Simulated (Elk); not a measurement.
The system is GaN.

```xyz
2
Lattice="0.0000 2.2535 2.2535 2.2535 0.0000 2.2535 2.2535 2.2535 0.0000" Properties=species:S:1:pos:R:3 pbc="T T T"
Ga    0.0000    0.0000    0.0000
N     1.1268    1.1268    1.1268
```

The cell is a database's computed one.

Base run:

```yaml
Program: Elk 11.2.3 (patched build)
Functional: PBE
Potentials_or_basis: APW+lo
rgkmax: 8
k_mesh: 10 × 10 × 10
Occupations: fermi-dirac, width 0.05 eV
Spin: no spin polarisation
```

Its results: band gap on the k mesh 1.73 eV, direct.

Q: The run is repeated on the same cell with these changes: functional from PBE to PBEsol. What comes out?

A: Band gap on the k mesh 1.67 eV, direct.

Not every run made on this cell is shown here.

Cost: of two timed runs behind this, the shorter took 40 s of wall time and the longer 74 s, on 2 to 4 threads of Arm Neoverse N1 or Intel Xeon at 2.5 GHz (Skylake/Cascade Lake). Shared hosts.
